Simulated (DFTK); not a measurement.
TiSe2 under changes of volume

One of the cells (21.671 Å³/atom); the others are scaled copies at fixed shape and fractional positions:

```xyz
3
Lattice="3.5360 0.0000 0.0000 -1.7680 3.0623 0.0000 0.0000 0.0000 6.0040" Properties=species:S:1:pos:R:3 pbc="T T T"
Se    1.7680    1.0208    4.4718
Se    0.0000    2.0415    1.5322
Ti    0.0000    0.0000    0.0000
```

| Item | Value |
| --- | --- |
| Program | DFTK 0.8.2 |
| Functional | AM05 |
| Potentials or basis | SPMS 1.0 (PBE) |
| Cutoff | 816 eV |
| k mesh | 5 × 5 × 3 |
| Occupations | fermi-dirac, width 0.05 eV |
| Spin | no spin polarisation |

```tsv
volume (Å³/atom)	energy over the lowest point (meV/atom)	largest force (eV/Å)
20.371	5.80	0.501
20.804	0.34	0.267
21.237	0.00	0.050
21.671	4.27	0.152
22.104	12.69	0.341
22.538	24.84	0.517
22.971	?	?
```

What does the run at 22.971 Å³/atom give?

Energy over the lowest point 40.37 meV/atom; largest force 0.681 eV/Å.

Worked out: A Birch-Murnaghan fit of order 3 (a polynomial in V^(-2/3)) to the other rows has its minimum at 21.05 Å³/atom with B0 = V·E''(V) = 87 GPa and B' = 4.2 at fixed shape and positions, which overstates the stiffness. It gives 40.32 meV/atom at 22.971 Å³/atom, against the run's 40.37.

Energies are extrapolated to zero smearing.

Caveats: all runs use coarse meshes; the potentials were made for another functional, which shifts forces and pressure; this functional lacks dispersion, which binds the layers, so the pressure and a relaxed spacing across them are unreliable.

Cost: 7 timed runs behind this (AM05 single point; inputs of 3 atoms) needed 42 to 50 s of wall time each (median 48 s), on one thread of Intel Xeon Platinum 8488C (Sapphire Rapids). Launch command: `julia --threads=1 run.jl`. The hosts were shared with other jobs, which can slow a run.
